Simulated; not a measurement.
# CdTe: the change of pressure with volume scale

Results calculated with an electronic-structure code, not measured. Periodic Kohn-Sham DFT of a crystal at fixed atoms, scaled to volume_scale times the given cell; pressure positive in compression, energy less spherical unpolarised free atoms, largest_vzz the field gradient of largest size among the nuclei.

The cell before it is scaled or strained (space group Cmcm, No. 63):
```
cell vectors (Å)
   3.0653    -3.0946     0.0000
   3.0653     3.0946     0.0000
   0.0000     0.0000     6.0907
atoms (fractions of the cell vectors)
Cd  0.27703  0.72297  0.75000
Cd  0.72297  0.27703  0.25000
Te  0.76614  0.23386  0.75000
Te  0.23386  0.76614  0.25000
```

Settings of every row: method frozen-core PAW; functional PBEsol; relativity scalar; k mesh 9x9x6; filling fermi-dirac; smearing width 0.05 eV; wave cutoff 420 eV; paw set soft_2.

Atom start moment: 0 on all atoms.

Limits: PAW files made with PBE; field gradient without spin-orbit coupling on heavy atoms; no gap: field gradients move with the k mesh; no spin-orbit coupling on heavy atoms; the cell comes from a prototype or a list of computed structures and needn't be the stable phase.

```csv
row,volume scale,V (Å³/atom),pressure (GPa),largest V_zz (1e21 V/m^2)
1,0.94,27.155,-0.337,0.916
2,0.96,27.732,?,?
3,0.98,28.31,-2.379,-0.88
4,0.99,28.599,-2.814,-0.894
5,1,28.888,-3.221,-0.907
6,1.01,29.177,-3.602,-0.92
7,1.02,29.466,-3.959,-0.936
8,1.04,30.043,-4.604,-0.959
9,1.06,30.621,-5.166,-0.983
```

Question: what pressure should row 2 give?

Worked fit of pressure. Take u = (V_r/V)^(2/3) − 1 with V_r = 29.032 Å³ an atom, which is twice the finite (Eulerian) strain; such expansions in the strain, on which the Birch-Murnaghan equation of state is built, carry the rest volume and the bulk modulus. The shown rows have u = 0.04557, 0.01693, 0.01007, 0.00332, -0.00332, -0.00984, -0.02256, -0.0349. Least squares give pressure = −3.4141 + 57.469 × u + 213.62 × u² + 154 × u³ GPa; a parabola predicts inner rows, each left out in turn, worse (root mean square 0.0024 against 0.00049 GPa). The rows lie off it by 0.000, 0.000, 0.000, 0.000, 0.001, 0.000, 0.000, 0.000. The withheld row has u = 0.03101, so the fit gives −3.4141 + 57.469 × (0.03101) + 213.62 × (0.03101)² + 154 × (0.03101)³ = -1.422 GPa.

The calculation gave -1.423 GPa. The fit lies 0.001 GPa (0.021 % of the column's range) above it, one unit of the last digit.

The other values of row 2: largest V_zz 0.878 1e21 V/m^2.

Cost: 9 timed runs behind this (inputs of 4 atoms) took 12 to 41 s of wall time each (median 26 s), on one thread of Arm Neoverse V1 or Intel Xeon 6975P-C (Granite Rapids). Launch command: `dft run input.yaml --threads 1 --pin off --max-ram 6144MiB --backend cpu --events-out ev --progress --plain --runs-dir out`. The hosts were shared, and the program was a development build.
